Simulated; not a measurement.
Method: DFT PBE, scalar-relativistic, plane waves, PAW. Settings: cutoff 420 eV, Γ-centred meshes spaced at most about 0.3 Å⁻¹, and about 0.25 Å⁻¹ or finer for metals (2π included), Gaussian smearing. No spin polarisation.

Temperature and zero-point effects are left out.

Question: Which of these relaxed structures of TaSb₂ is the lowest in energy?
A.

```xyz
3
Lattice="5.1848 0.0000 0.0000 -2.5924 4.4902 0.0000 0.0000 0.0000 2.9769" Properties=species:S:1:pos:R:3 pbc="T T T"
Ta    0.0000    0.0000    0.0000
Sb    0.0000    2.9934    1.4884
Sb    2.5924    1.4967    1.4884
```

B.

```xyz
6
Lattice="-2.7988 2.7988 4.6435 2.7988 -2.7988 4.6435 2.7988 2.7988 -4.6435" Properties=species:S:1:pos:R:3 pbc="T T T"
Ta    0.0000    0.0000    0.0000
Ta    0.0000    2.7988    2.3218
Sb    0.0000    0.0000    2.8354
Sb    2.7988    0.0000    0.5136
Sb    2.7988    0.0000    4.1299
Sb    0.0000    0.0000    6.4517
```

C.

```xyz
3
Lattice="1.6158 0.9329 8.5865 -1.6158 0.9329 8.5865 0.0000 -1.8658 8.5865" Properties=species:S:1:pos:R:3 pbc="T T T"
Ta    0.0000    0.0000    0.0004
Sb    0.0000    0.0000   19.4513
Sb    0.0000    0.0000   14.8936
```

Answer: C. The next of these, B, lies 137 meV/atom higher. Forms: C R3m; B I4_1/amd; A P6/mmm. Counting Sb atoms around Ta (those within 1.25 times the shortest such distance or 1.15 times the sum of covalent radii, 1.27 where that leaves under three): C has Ta 6; B has Ta 6; A has Ta 12. A holds Sb–Sb bonds in all directions (shortest 2.98 Å) (bonds between like non-metal atoms; other contacts aren't counted). All come from invented guesses. The lowest form computed isn't among them: it has space group C2/m (No. 12), 23.0 Å³/atom, is reached from a Materials Project cell and lies 256 meV/atom below the best shown. Even the lowest of the cells shown lies +0.11 eV/atom against the elements.

No dispersion correction is applied, so the spacing and binding between layers, chains or molecules are poorly described (R3m), and this can change margins and order among such cells. Spin–orbit coupling, which can matter for Sb and Ta, is left out. Cells relaxed within their symmetry can be saddle points. Some structure types and database cells were kept out of the candidates from the start, so a known form may be missing.
